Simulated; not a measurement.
**TaCuN2: the effect of functional**

Crystal: TaCuN2.

```
Ta Cu N
1.0
     1.53599    0.88680    5.69401
    -1.53599    0.88680    5.69401
     0.00000   -1.77361    5.69401
Ta Cu N
1 1 2
Direct
  0.50000 0.50000 0.50000
  0.00000 0.00000 0.00000
  0.88100 0.88100 0.88100
  0.11900 0.11900 0.11900
```

The cell isn't the ideal one: volume scaled by 0.94.

Alike in all runs:

```yaml
Program: an electronic-structure code
Task: single point
Potentials_or_basis: built-in PAW
k_mesh: 10 × 10 × 10
Occupations: fermi-dirac, width 0.05 eV
Spin: no spin polarisation
```

**Question.** One run gave: gap on the mesh 0.93 eV; pressure 36.6 GPa; largest force 7.83 eV/Å. Which functional did it use?
A. LDA
B. r2SCAN
C. PBEsol

**Answer.** C.

| functional | cutoff | gap on the mesh (eV) | pressure (GPa) | largest force (eV/Å) |
| --- | --- | --- | --- | --- |
| LDA | 420 eV (not typed: the program's choice for these potentials) | 0.92 | 30.9 | 7.73 |
| PBEsol | 420 eV (not typed: the program's choice for these potentials) | 0.93 | 36.6 | 7.83 |
| r2SCAN | 500 eV (not typed: the program's choice for these potentials) | 1.32 | 40.7 | 8.17 |

Caveats: spin-orbit coupling is left out, which moves the levels of the heavy elements; the PAW data sets come from PBE, with cores solved anew for the run's functional, which leaves a small shift of forces and pressure; forces of over 1 eV/Å show positions far from the minimum, so gaps and moduli don't describe the material at rest.

A k mesh can miss the band edges.

Runs at the PBE level aren't shown here.

Wall times with 4 atoms in the input: LDA single point, 6.5 s on 2 threads of Arm Neoverse N1; PBEsol single point, 8 s on 2 threads of Arm Neoverse N1; r2SCAN single point, 10 s on 2 threads of Intel Xeon at 2.7 GHz. Launch command: `dft run input.yaml --threads 2 --pin off --max-ram 5632MiB --backend cpu --events-out ev --progress --plain --runs-dir out`. Each time covers all that its run computed. The hosts were shared, and the program was a development build.
